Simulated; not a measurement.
# InSe: band edges up the ladder, part 2 of 2

The task, for InSe: read the levels at named points of the zone under several functionals.

DFT PBE+D3(BJ), scalar-relativistic, plane waves, PAW. The steps go on from the part before. Steps at another level of theory say so in their titles or inputs.

## (4) The run at r2SCAN

The COD entry's cell or inner coordinates are ideal or old and differ from later refinements, so a difference from it is no clean test against experiment.

input.yaml reads:

```yaml
crystal:
  lattice:
    - [2.0184887246, 1.1653750085, 8.302717272]
    - [-2.0184887246, 1.1653750085, 8.302717272]
    - [0.0, -2.330750017, 8.302717272]
  atoms:
    - { symbol: In, position: [-0.0003856653, -0.0003856653, -0.0003856653] }
    - { symbol: In, position: [0.1117587351, 0.1117587351, 0.1117587351] }
    - { symbol: Se, position: [0.6147242529, 0.6147242529, 0.6147242529] }
    - { symbol: Se, position: [0.8299026773, 0.8299026773, 0.8299026773] }
basis:
  ecutwfc: 500
kpoints:
  mp_grid: { grid: [12, 12, 12] }
  band_path:
    path:
      - [0.0, 0.0, 0.0]
      - [-0.5, -0.5, -0.5]
      - [-0.5, -0.1798007462, -0.8201992538]
      - [-0.1798007462, 0.1798007462, -0.5]
      - [0.0, 0.0, -0.5]
      - [0.0, 0.3399003731, -0.3399003731]
      - [-0.3399003731, 0.0, -0.6600996269]
      - [-0.5, 0.0, -0.5]
    npoints: 1
hamiltonian:
  xc: r2scan
scf:
  occupations: { method: gaussian, width: 0.02 }
  n_extra_bands: 5
output:
  forces: true
  stress: true
  eigenvalues: true
  write_density: true
  write_potential: true
  elf: true
  volumetric_format: npy
```

Command:

```bash
$ dft run input.yaml --threads 2 --pin off --max-ram 5120MiB --backend cpu --events-out ev --progress --plain --runs-dir out
```

Standard output:

```text
Warning: RAYON_NUM_THREADS=2 ignored (pool sized by the plan → 2); use --threads N
basis.fft_grid_basis auto: the FFT boxes are laid along the combinations [[1, -1, 0], [0, 1, 0], [0, -1, 1]] of the cell's own vectors, 4.037, 8.624 and 4.037 Å long. The dense box has 30×64×30 points. Along the cell's own vectors, as sized, it would have 64×64×64, 4.55 times as many. Of the 6 symmetry operations that the crystal satisfies within crystal.symmetry.tolerance (time reversal apart; of a slab, those that keep its plane) the dense box along the cell's own vectors carries 6, and the one as laid loses 4 of those. basis.fft_grid_basis: typed keeps the cell's own vectors: state it where this run's energies or levels are differenced outside the engine with another run's, or held beside a run that keeps those vectors. Those combinations have planes normal to reciprocal vector 3, as the cell's own vectors have. Each planar average written beside output.write_density, output.write_potential has a row for each plane of the box: 30. The volumetric files lie along those combinations, not along the cell's own vectors: a cube or XSF file states them, and fields.json those of NumPy files.
scf.n_extra_bands = 5 over 29 filled bands (N_el = 58.0): the run solves 34 bands
Engine: dft, x86_64-unknown-linux-gnu
Pseudopotentials: kind: paw
Pseudopotential: In, paw, valence charge 13, recommended cutoff 500 eV (meta_gga), In.paw
Pseudopotential: Se, paw, valence charge 16, recommended cutoff 500 eV (meta_gga), Se.paw
Functional definition: r2SCAN
  parameter k0 = 0.174
  parameter k1 = 0.065
  parameter a1 = 4.9479
  exchange = r2scan_x(k0 = k0, k1 = k1, a1 = a1)
  correlation = r2scan_c
Crystal: 4 atoms, lattice volume = 117.183 Å³
Basis set: ecut = 500 eV, 3025 PW (Γ), FFT grids on a1−a2, a2, −a2+a3, exchange–correlation on 120×256×120 points (64 copies of the dense FFT grid, shifted against one another)
Bands: 34, of which v1, the nominal top of the filled ones, is band 29 counted from 1 (28 counted from 0)
Symmetry: 6 space group operations
Space group: R3m (ITA 160), of the structure as read, at distance tolerance 4.9e-5 Å
k-points: 189 of 1728 (time reversal used)
Non-local potential: In, projectors of the file, l = 0: 2, l = 1: 2, l = 2: 2, l = 3: 2
Non-local potential: Se, projectors of the file, l = 0: 2, l = 1: 2, l = 2: 3, l = 3: 1
PAW form: soft (Blöchl's): semilocal exchange-correlation on the pseudo side does not see the compensation charge
PAW frozen core: In, regenerated for the run's functional (the file was generated under x = pbe(κ = 0.804, μ = 0.2195149727645171), c = pbe(β = 0.06672455060314922))
PAW frozen core: Se, regenerated for the run's functional (the file was generated under x = pbe(κ = 0.804, μ = 0.2195149727645171), c = pbe(β = 0.06672455060314922))
PAW one-centre angular grid: In, 590 points (default); XC on 289 of its mesh's 2783 points in the sphere
PAW one-centre angular grid: Se, 590 points (default); XC on 160 Gauss nodes
Initial density: superposition of atomic densities (neutral atoms: chi_scale 0, normalization atom), corrected by the library's trained network
Initial wavefunctions: pseudopotential atomic-orbital guess
Functional: x = r2scan, c = r2scan; τ floored in thin density (d = 2e-4 eV/Å³)
SCF iter   1: F=—  HF=-22182.576532 eV  |F-HF|=—  |Δ(HF+E_count)|=         —  Δρ=6.06e-3  dr2=3.49e-2  dr2_τ=1.45e-2  ethr=1.77e-3  ⟨swp⟩=7.0  Hψ=27940  notcnv=0
preconditioner: auto → Resta (q_TF=auto, 2.427 Å⁻¹)  ε∞=3.2  [insulator: Δε(μ)=0.693 eV  Ē_g=14.230 eV  σ=0.020 eV  W_gap=1.00  n_scr=30 (ndim 8)  ℏωp=21.1 eV  f_vac=0.082  D(μ)=0.00/eV (n_scr^D=0)  ε∞_Penn≈3.2]
SCF iter   2: F=—  HF=-22182.587159 eV  |F-HF|=—  |Δ(HF+E_count)|=   1.06e-2  Δρ=2.52e-3  dr2=5.43e-3  dr2_τ=2.45e-4  ethr=6.01e-5  ⟨swp⟩=3.1  Hψ=13042  notcnv=0  defer=189
SCF iter   3: F=—  HF=-22182.587401 eV  |F-HF|=—  |Δ(HF+E_count)|=   2.42e-4  Δρ=7.13e-4  dr2=5.38e-4  dr2_τ=1.52e-5  ethr=9.37e-6  ⟨swp⟩=2.0  Hψ=10329  notcnv=0  defer=189
SCF iter   4: F=—  HF=-22182.587491 eV  |F-HF|=—  |Δ(HF+E_count)|=   8.93e-5  Δρ=1.77e-4  dr2=4.45e-5  dr2_τ=1.67e-6  ethr=9.28e-7  ⟨swp⟩=3.0  Hψ=11718  notcnv=0  defer=189
SCF iter   5: F=—  HF=-22182.587499 eV  |F-HF|=—  |Δ(HF+E_count)|=   7.77e-6  Δρ=5.60e-5  dr2=5.28e-6  dr2_τ=1.22e-7  ethr=7.67e-8  ⟨swp⟩=2.0  Hψ=11472  notcnv=0  defer=189
SCF iter   6: F=—  HF=-22182.587500 eV  |F-HF|=—  |Δ(HF+E_count)|=   1.80e-6  Δρ=1.66e-5  dr2=6.75e-7  dr2_τ=1.24e-8  ethr=9.10e-9  ⟨swp⟩=2.0  Hψ=9476  notcnv=0  defer=189
SCF iter   7: F=-22182.587501 eV  HF=-22182.587501 eV  |F-HF|=2.10e-8  |Δ(HF+E_count)|=   2.65e-7  Δρ=5.23e-6  dr2=4.18e-8  dr2_τ=2.87e-9  ethr=1.72e-10  ⟨swp⟩=13.6  Hψ=47765  notcnv=0
SCF 1 converged in 7 iterations: F = -22182.587501 eV  dr2 = 4.18e-8
  Residual-converged pass: ⟨swp⟩=1.0  Hψ=7183  notcnv=0  max |occ|·‖R‖ = 7.0e-9 eV (tolerance 1.0e-8 eV)  dr2=4.18e-8  dr2_τ=2.87e-9  dr2_onsite=3.64e-9  max |Δocc| = 7.2e-148
NSCF: frozen V_eff on 8 k-points
SCF converged after 7 iterations
Free energy (F): -22182.587501 eV
Harris-Foulkes:  -22182.587501 eV  (|F-HF|=2.10e-8)
Internal energy: -22182.587501 eV  (E = F + TS)
E sigma→0 (E₀):  -22182.587501 eV
Fermi energy:    7.444141 eV
--- Per-component energies (eV) ---
  E_band       = -954.884828
  E_kinetic    = 722.237659
  E_local      = -7880.636879  (includes V_loc(G=0)·N_el)
  E_nonlocal   = -454.806702
  E_hartree    = 3634.951464
  E_xc         = -597.637735
  E_vxc        = -423.646135  (∫ρ·V_xc dr)
  E_paw        = -12219.685507  (= ΣΔE_a)
  E_vpaw       = -213.054465  (= ΣTr[D̂ρ^β])
  E_aug_tail   = -0.000395  (compensation charges beyond the density's cutoff)
  E_vtau       = 25.124201  (kinetic-family band-sum trace: ∫τ·v_τ [+ j·A + Jᵃ·Aᵃ] dr)
  E_ewald      = -5385.410956
  E_core_change = -1.598449  (= ΣΔE_core)
  E_smearing   = -0.000000  (= −TS)
  E_closure    = 0.000000  (closes the sum)
  Σ components = -22182.587501   (vs F -22182.587501, Δ=0.00e0)
--- Forces (eV/Å), atoms counted from 1 ---
  atom   1  In    -0.00000000     0.00000000    -0.13344948
  atom   2  In     0.00000000     0.00000000     0.12972353
  atom   3  Se     0.00000000     0.00000000     0.26009635
  atom   4  Se    -0.00000000    -0.00000000    -0.25637981
  max |Σ_I F_I| component: 9.40e-6 eV/Å
--- Stress (GPa, compression-positive) ---
        0.035254       0.000000       0.000000
        0.000000       0.035254      -0.000000
        0.000000      -0.000000       0.294304
  P = ⅓ Tr σ = 0.1216 GPa (1.216 kbar)
--- Band table (eV; the first three rows and the last of 189) ---
  k-point 0: bands = ["-41.1877", "-41.1877", "-41.1816", "-41.1816", "-41.1605", "-41.1605", "-41.1562", "-41.1562", "-41.1494", "-41.1457", "-8.3092", "-8.1153", "-8.1153", "-8.0272", "-8.0272", "-8.0165", "-8.0165", "-7.8280", "-7.8280", "-7.8015", "-6.9384", "-6.4541", "0.5657", "3.7184", "5.4918", "5.6315", "5.6315", "5.7732", "5.7732", "9.1170", "9.5586", "11.6613", "11.6613", "12.6349"]
  k-point 1: bands = ["-41.1877", "-41.1876", "-41.1816", "-41.1816", "-41.1605", "-41.1605", "-41.1562", "-41.1562", "-41.1494", "-41.1457", "-8.3092", "-8.1426", "-8.1141", "-8.0545", "-8.0223", "-8.0184", "-8.0131", "-7.8490", "-7.8287", "-7.7724", "-6.8591", "-6.3901", "0.6210", "3.5689", "5.0894", "5.4785", "5.5386", "5.7019", "5.8548", "9.2650", "9.9300", "11.2515", "11.7274", "12.5379"]
  k-point 2: bands = ["-41.1877", "-41.1876", "-41.1816", "-41.1815", "-41.1605", "-41.1605", "-41.1562", "-41.1562", "-41.1494", "-41.1456", "-8.3137", "-8.2006", "-8.1201", "-8.1118", "-8.0234", "-8.0087", "-8.0028", "-7.8672", "-7.8304", "-7.7359", "-6.6469", "-6.2156", "0.7653", "3.1380", "4.2782", "5.2276", "5.3131", "5.5061", "5.9755", "9.4526", "10.0903", "11.0793", "11.8734", "11.9927"]
  k-point 188: bands = ["-41.1877", "-41.1877", "-41.1816", "-41.1816", "-41.1605", "-41.1605", "-41.1562", "-41.1562", "-41.1494", "-41.1457", "-8.3093", "-8.1155", "-8.1155", "-8.0271", "-8.0271", "-8.0165", "-8.0165", "-7.8279", "-7.8279", "-7.8103", "-6.7983", "-6.6060", "0.9700", "2.6653", "5.5596", "5.5596", "5.8536", "5.8536", "7.0899", "7.7984", "9.6198", "11.5627", "11.5627", "13.0740"]
```

Run time: 3.4 min. Hardware: 2 threads of Intel Xeon at 2.50GHz (Skylake/Cascade Lake), shared host; peak memory 1.1 GiB.

Levels at named points, in eV from the top of the last band filled by count:

| point | band 27 | band 28 | band 29 | band 30 | band 31 | band 32 |
| --- | --- | --- | --- | --- | --- | --- |
| Γ | -1.46 | -1.32 | -1.32 | 2.03 | 2.47 | 4.57 |
| T | -1.24 | -1.24 | 0.00 | 0.71 | 2.53 | 4.47 |
| H_2 | -2.63 | -2.34 | -1.86 | 1.85 | 2.69 | 3.59 |
| H_0 | -2.63 | -2.34 | -1.86 | 1.85 | 2.69 | 3.59 |
| L | -2.49 | -2.31 | -1.74 | 1.37 | 2.24 | 4.02 |
| S_0 | -2.67 | -2.32 | -1.83 | 1.91 | 2.59 | 3.62 |
| S_2 | -2.67 | -2.32 | -1.83 | 1.91 | 2.59 | 3.62 |
| F | -2.65 | -2.11 | -1.58 | 1.37 | 2.22 | 3.64 |

## (5) Levels with PBE+D3(BJ), spin-orbit coupling

Edit input.yaml of step 4 so:

```diff
@@ -11,3 +11,3 @@
 basis:
-  ecutwfc: 500
+  ecutwfc: 420
 kpoints:
@@ -26,13 +26,11 @@
 hamiltonian:
-  xc: r2scan
+  xc: pbe
+  dispersion: d3bj
 scf:
   occupations: { method: gaussian, width: 0.02 }
-  n_extra_bands: 5
+  n_extra_bands: 10
 output:
-  forces: true
-  stress: true
   eigenvalues: true
-  write_density: true
-  write_potential: true
-  elf: true
-  volumetric_format: npy
+magnetization:
+  noncollinear: true
+  spin_orbit: true
```

Command:

```bash
$ dft run input.yaml --threads 2 --pin off --max-ram 5120MiB --backend cpu --events-out ev --progress --plain --runs-dir out
```

Standard output, shortened:

```text
Warning: RAYON_NUM_THREADS=2 ignored (pool sized by the plan → 2); use --threads N
[...]
scf.n_extra_bands = 10 over 58 filled bands (N_el = 58.0): the run solves 68 bands
[...]
Pseudopotentials: kind: paw_fr
Pseudopotential: In, paw_fr, valence charge 13, recommended cutoff 420 eV (normal), In.paw#standard-fr
Pseudopotential: Se, paw_fr, valence charge 16, recommended cutoff 420 eV (normal), Se.paw#standard-fr
Functional definition: PBE
[...]
non-collinear run that drives no moment, with spin-orbit: no starting moment large enough to seed its density (crystal.atoms[].spin), no starting occupations that ask for one, no magnetisation constraint and no magnetic field, so the semilocal B_xc is pinned to zero
Crystal: 4 atoms, lattice volume = 117.183 Å³
Basis set: ecut = 420 eV, 2295 PW (Γ), FFT grids on a1−a3, a2−a3, a3
[...]
spin=Noncollinear: Resta preconditioning applied to the charge; magnetization (m_x, m_y, m_z) channels mix plain (no charge-response kernel on spin).
[...]
SCF iter  10: F=-22141.257360 eV  HF=-22141.257360 eV  |F-HF|=8.79e-9  |Δ(HF+E_count)|=   1.86e-7  Δρ=2.40e-6  dr2=1.46e-8  dr2_m=0.00e0 (ungated)  ethr=1.72e-10  |M|=0.00e0 ∫|m|=0.00e0 μB  |m|>n=0.0e0 m-floor=0.0e0 τ_xc=0.0e0  ⟨swp⟩=10.7  Hψ=54959  notcnv=0
[...]
NSCF: frozen V_eff on 8 k-points
SCF converged after 10 iterations
Magnetization: |M| = 0.0000 μB,  M = (+0.0000, +0.0000, +0.0000) μB
Absolute magnetization: 0.0000 μB (∫|m|)
  site 0: m = (+0.0000, +0.0000, +0.0000) μB, |m| = 0.0000 μB  (R = 1.10 Å)
  site 1: m = (+0.0000, +0.0000, +0.0000) μB, |m| = 0.0000 μB  (R = 1.10 Å)
  site 2: m = (+0.0000, +0.0000, +0.0000) μB, |m| = 0.0000 μB  (R = 1.10 Å)
  site 3: m = (+0.0000, +0.0000, +0.0000) μB, |m| = 0.0000 μB  (R = 1.10 Å)
Free energy (F): -22141.257360 eV
[...]
E sigma→0 (E₀):  -22141.257360 eV
Fermi energy:    7.472692 eV
[...]
--- Band table (eV; the first three rows and the last of 189) ---
[...]
```

Wall time 6.9 min (2 threads of Intel Xeon at 2.50GHz (Skylake/Cascade Lake), shared host); peak memory 2.3 GiB.

Levels at named points, in eV from the top of the last band filled by count:

| point | band 56 | band 57 | band 58 | band 59 | band 60 | band 61 |
| --- | --- | --- | --- | --- | --- | --- |
| Γ | -1.27 | -1.13 | -1.13 | 1.67 | 1.67 | 1.97 |
| T | -1.05 | 0.00 | 0.00 | 0.28 | 0.28 | 2.06 |
| H_2 | -2.28 | -1.85 | -1.78 | 1.60 | 1.63 | 2.29 |
| H_0 | -2.28 | -1.85 | -1.78 | 1.60 | 1.63 | 2.29 |
| L | -2.22 | -1.69 | -1.69 | 1.08 | 1.08 | 1.90 |
| S_0 | -2.25 | -1.81 | -1.75 | 1.66 | 1.70 | 2.18 |
| S_2 | -2.25 | -1.81 | -1.75 | 1.66 | 1.70 | 2.18 |
| F | -2.07 | -1.53 | -1.53 | 1.04 | 1.04 | 1.92 |

## (6) The ladder

| level | k mesh | gap (eV) | least direct gap (eV) | top at | bottom at | CPU time (s) |
| --- | --- | --- | --- | --- | --- | --- |
| PBE+D3(BJ) | 12×12×12 | 0.30 | 0.30 | T | T | 150 |
| r2SCAN | 12×12×12 | 0.71 | 0.71 | T | T | 370 |
| PBE+D3(BJ), spin-orbit coupling | 12×12×12 | 0.28 | 0.28 | T | T | 780 |

Gaps are by band count over the mesh and the named points; a gap of 0 means that the bands overlap or touch.

## (7) Outcome

What follows sums up all 2 parts.

| quantity | value |
| --- | --- |
| gap, PBE+D3(BJ) | 0.30 eV, direct |
| gap, r2SCAN | 0.71 eV, direct |
| gap, PBE+D3(BJ), spin-orbit coupling | 0.28 eV, direct |

The gap runs from 0.28 eV (PBE+D3(BJ), spin-orbit coupling) to 0.71 eV (r2SCAN). PBE+D3(BJ), spin-orbit coupling took about 5.2 times the CPU time of PBE+D3(BJ), on unlike meshes where the table says so. A measured gap of InSe is 1.34 eV (an exciton energy, a little under the gap; 10 K; “The Interaction of Hydrogen with the van der Waals Crystal γ-InSe”, 2020, pmc:7321205); the calculated 0.71 eV misses it by -0.63 eV. 2 values of this kind are on record (1.25 to 1.34 eV); this one was drawn at random, those with a stated uncertainty first. That is r2SCAN, the nearest rung, at the geometry relaxed with PBE+D3(BJ), without temperature or excitons.

These are semilocal Kohn-Sham gaps, which aren't the measured quantity. Such gaps usually fall short of the measured ones.
